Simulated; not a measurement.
YbS: band structure with PBE

The system is YbS.

```xyz
2
Lattice="0.0000 2.8385 2.8385 2.8385 0.0000 2.8385 2.8385 2.8385 0.0000" Properties=species:S:1:pos:R:3 pbc="T T T"
Yb    2.8385    2.8385    2.8385
S     0.0000    0.0000    0.0000
```

```json
{
 "Program": "unnamed code",
 "Task": "band structure",
 "Functional": "PBE",
 "Potentials or basis": "built-in PAW",
 "Cutoff": "420 eV (not typed: the program's choice for these potentials)",
 "k mesh": "8 × 8 × 8",
 "Occupations": "fermi-dirac, width 0.05 eV",
 "Spin": "collinear spin, ferromagnetic start",
 "Starting moments": "[1.0, 0.0] μB",
 "Path": "[[\"G\", \"X\", \"W\", \"K\", \"G\", \"L\", \"U\", \"W\", \"L\", \"K\"], [\"U\", \"X\"]]",
 "Points for each segment of the path": "14"
}
```

```json
{
 "Pressure": "-2.8 GPa",
 "Band gap on the k mesh": "none (metal or under the smearing width)",
 "Net moment": "0.00 μB per cell",
 "Absolute moment": "0.00 μB per cell"
}
```

Levels at the corners of the path, in eV from the Fermi level:
Spin up:
| point | band 13 | band 14 | band 15 | band 16 | band 17 | band 18 |
| --- | --- | --- | --- | --- | --- | --- |
| Γ | -0.06 | -0.06 | -0.06 | 0.95 | 1.60 | 1.60 |
| X | -0.34 | -0.31 | -0.18 | -0.18 | 2.64 | 3.84 |
| W | -0.33 | -0.31 | -0.28 | 2.45 | 2.45 | 3.37 |
| K | -0.34 | -0.31 | -0.26 | 1.06 | 3.93 | 4.54 |
| Γ | -0.06 | -0.06 | -0.06 | 0.95 | 1.60 | 1.60 |
| L | -0.34 | -0.30 | -0.29 | 2.86 | 4.18 | 4.73 |
| U | -0.34 | -0.31 | -0.26 | 1.06 | 3.93 | 4.54 |
| W | -0.33 | -0.31 | -0.28 | 2.45 | 2.45 | 3.37 |
| L | -0.34 | -0.30 | -0.29 | 2.86 | 4.18 | 4.73 |
| K | -0.34 | -0.31 | -0.26 | 1.06 | 3.93 | 4.54 |
| U | -0.34 | -0.31 | -0.26 | 1.06 | 3.93 | 4.54 |
| X | -0.34 | -0.31 | -0.18 | -0.18 | 2.64 | 3.84 |
Spin down:
```csv
point,band 12,band 13,band 14,band 15,band 16,band 17,band 18,band 19
Γ,-0.29,-0.06,-0.06,-0.06,0.95,1.60,1.60,1.60
X,-0.34,-0.34,-0.31,-0.18,-0.18,2.64,3.84,5.71
W,-0.35,-0.33,-0.31,-0.28,2.45,2.45,3.37,5.14
K,-0.34,-0.34,-0.31,-0.26,1.06,3.93,4.54,5.14
Γ,-0.29,-0.06,-0.06,-0.06,0.95,1.60,1.60,1.60
L,-0.34,-0.34,-0.30,-0.29,2.86,4.18,4.73,4.73
U,-0.34,-0.34,-0.31,-0.26,1.06,3.93,4.54,5.14
W,-0.35,-0.33,-0.31,-0.28,2.45,2.45,3.37,5.14
L,-0.34,-0.34,-0.30,-0.29,2.86,4.18,4.73,4.73
K,-0.34,-0.34,-0.31,-0.26,1.06,3.93,4.54,5.14
U,-0.34,-0.34,-0.31,-0.26,1.06,3.93,4.54,5.14
X,-0.34,-0.34,-0.31,-0.18,-0.18,2.64,3.84,5.71
```

It took 4.9 s on 2 threads of Arm Neoverse V2, on a shared host, peak memory 0.37 GiB.

Caveat: spin-orbit coupling is left out, which moves the levels of the heavy elements; without U or exact exchange the f levels are misplaced, which can shift volumes; the starting moments weren't kept. With open d or f shells a metallic result of PBE can be an artefact of self-interaction; +U or a hybrid may open a gap.
